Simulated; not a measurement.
**Te2Mo: from supercell energies to defect levels (Sb on the Te site)**

These are results of an electronic-structure code, DFT PBE+D3(BJ), scalar-relativistic, plane waves, PAW, not measurements. Run with 420 eV cutoff, 3×3×2 k-mesh, shifted by half a step, Gaussian smearing of 0.01 eV, collinear spin in charge 0 alone.

Host crystal, relaxed:

```cif
data_structure
_symmetry_space_group_name_H-M 'P 1'
_symmetry_Int_Tables_number 1
_cell_length_a 3.4970
_cell_length_b 3.4970
_cell_length_c 13.7022
_cell_angle_alpha 90.000
_cell_angle_beta 90.000
_cell_angle_gamma 120.000
_cell_volume 145.11
loop_
_atom_site_label
_atom_site_type_symbol
_atom_site_fract_x
_atom_site_fract_y
_atom_site_fract_z
_atom_site_occupancy
Te1 Te 0.33333 0.66667 0.11737 1
Te2 Te 0.66667 0.33333 0.61742 1
Te3 Te 0.66667 0.33333 0.88263 1
Te4 Te 0.33333 0.66667 0.38258 1
Mo1 Mo 0.33333 0.66667 0.75002 1
Mo2 Mo 0.66667 0.33333 0.24998 1
```

The Sb on the Te site was set at (0.333, 0.667, 0.117) of the host cell, in a supercell of 24 sites (580 Å³), relaxed at fixed cell in each charge q, from a start with the atoms near it displaced at random. The host's Kohn–Sham gap is 0.60 eV and its static dielectric constant 19.4 (mean). For each charge: the supercell's free energy over the neutral one with q electrons exchanged at the valence band top, F(q) − F(0) + qE_v; the image-charge term; and the term that aligns the potential far from the defect with the host's.

Spin-orbit coupling is left out, which matters for the bands and energies of heavy elements.

```tsv
q	F(q) − F(0) + qE_v (eV)	image charge (eV)	alignment (eV)
+1	0.149	0.067	-0.134
0	0.000	0.000	0.000
-1	0.026	0.067	0.026
```

Question: Add the terms and find the levels between neighbouring charges, ε(q/q′) = [A(q′) − A(q)]/(q − q′), with and without the two corrections.

Answer: A(q): 0.082 eV for +1, 0.000 eV for 0, 0.119 eV for -1.
```
 level corrected (eV over E_v) uncorrected (eV)
(+1/0)                    -0.08             -0.15
(0/-1)                     0.12              0.03
```

As a check, a point charge in a simple cubic cell of this volume has q²αe²/(2εL) = 0.126 q² eV (e² = 14.40 eV Å, α = 2.837, L = 8.34 Å); the shape of the real cell and the anisotropy of ε can change it somewhat. The term grows as q², so it pushes donor levels down and acceptor levels up. The program doubts the alignment for q = +1, -1, so levels beside it are uncertain by about that term.

Question: Which of these charges is lowest with the Fermi level at the valence band top, at mid-gap and at the conduction band bottom?

Answer: The line A(q) + qE_F that lies lowest gives the charge: 0 at E_F = 0.00 eV, -1 at E_F = 0.30 eV, -1 at E_F = 0.60 eV. (+1/0) falls outside this Kohn–Sham gap, so the change of charge isn't reached within it; the real gap is usually wider and may hold a localised level, while a level that comes from a carrier in the host's bands only marks the band edge and moves with it. In charge +1, 0 the cell has partly filled levels, from a carrier spread over the host's bands, a defect level that the small cell broadens into a band, or a degenerate defect level, so the levels beside it are doubtful. In charge +1 the extra carrier may sit in the host's bands, sampled away from their edge; a term of -0.08 eV would put the level beside it at that edge (it also undoes corrections that don't apply to a spread carrier) and isn't included above. Charges beyond those computed could lie lower near the band edges.

Question: The neutral defect forms at 1.07 eV with atoms taken from and returned to the elements. What are the formation energies at those three Fermi levels, and what share of sites would hold the defect at 1200 K with E_F at mid-gap, if the host still stood at that temperature?

Answer: E_f = E_f(0) + A(q) + qE_F = 1.07, 0.90, 0.60 eV. In the dilute limit the share is exp(−E_f/k_BT) = exp(−0.896/0.1034) = 1.7×10⁻⁴, leaving out degeneracy and vibrational entropy. Both elements stand at their elemental potentials, a limit that the host or competing compounds often put out of reach. The small cell and the narrow Kohn–Sham gap leave errors of tenths of an eV or more, which change the share by orders of magnitude.

Wall times, where recorded: PBE+D3(BJ) single point (24 atoms), 3.8 s on 4 threads; PBE+D3(BJ) cell relaxation (2 atoms), 33 s on one thread; PBE+D3(BJ) relaxation (3 runs, 24 atoms), 1.8 to 6.8 min each on 4 threads. They ran on Intel Xeon 6975P-C (Granite Rapids). Launch command of the longest: `dft run input.yaml --threads 4 --pin off --max-ram 10240MiB --backend cpu --events-out ev --progress --plain --runs-dir out`. Each time covers all that its run computed. The machines were shared, and the program was a development build.
